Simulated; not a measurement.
# CuPt: a single-point run

Aim: a sound single-point run of CuPt. The structure is shown as the input types it.

Method: DFT, r2SCAN, all-electron LAPW, scalar-relativistic.

2 further runs of the same task are left out: 2 that didn't finish.

## Step 1: The structure to begin with

Symmetry: R-3m, No. 166, trigonal system. Conventional cell: a = 2.760 Å, b = 2.760 Å, c = 12.901 Å, α = 90.00°, β = 90.00°, γ = 120.00°. Cu (site symmetry -3m) has 6 Pt at 2.68 Å and 6 Cu at 2.76 Å as nearest neighbours. Pt (site symmetry -3m) has 6 Cu at 2.68 Å and 6 Pt at 2.76 Å as nearest neighbours.

Structure file:

```cif
data_structure
_symmetry_space_group_name_H-M 'R-3m:H'
_symmetry_Int_Tables_number 166
_cell_length_a 2.7604
_cell_length_b 2.7604
_cell_length_c 12.9009
_cell_angle_alpha 90.000
_cell_angle_beta 90.000
_cell_angle_gamma 120.000
_cell_volume 85.14
loop_
_atom_site_label
_atom_site_type_symbol
_atom_site_symmetry_multiplicity
_atom_site_Wyckoff_symbol
_atom_site_fract_x
_atom_site_fract_y
_atom_site_fract_z
_atom_site_occupancy
Cu1 Cu 3 a 0.00000 0.00000 0.00000 1
Pt1 Pt 3 b 0.66667 0.33333 0.83333 1
```

## Step 2: Input and run

Input file input.yaml:

```yaml
crystal:
  lattice:
    - [1.3802239865, 0.7968726902, 4.3003094872]
    - [-1.3802239865, 0.7968726902, 4.3003094872]
    - [0.0, -1.5937453804, 4.3003094872]
  atoms:
    - { symbol: Cu, position: [0.0, 0.0, 0.0] }
    - { symbol: Pt, position: [0.5, 0.5, 0.5] }
kpoints:
  mp_grid: { grid: [1, 1, 1] }
scf:
  occupations: { method: fermi_dirac, width: 0.08 }
  max_iter: 100
hamiltonian:
  xc: r2scan
  pseudopotentials: { kind: all_electron, lapw: { basis_error: 0.0005 } }
output:
  forces: true
  stress: true
  eigenvalues: true
```

On the command line:

```
$ dft run input.yaml --threads 1 --pin off --max-ram 2048MiB --backend cpu --events-out ev --progress --plain --runs-dir out
```

What happens when this is run?

The run converged and reported no error. That alone doesn't make the input a sound one.

In the input, kpoints.mp_grid.grid is [1, 1, 1]. The zone is sampled at a single point, which suits only large cells or molecules.

To check: set kpoints.mp_grid.grid to [17, 17, 17].

Of two timed runs behind this (inputs of 2 atoms), the shorter took 7.8 s of wall time and the longer 2.9 min, on one thread of Intel Xeon Platinum 8488C (Sapphire Rapids). The hosts were shared, so the times are rough. The program was a development build.
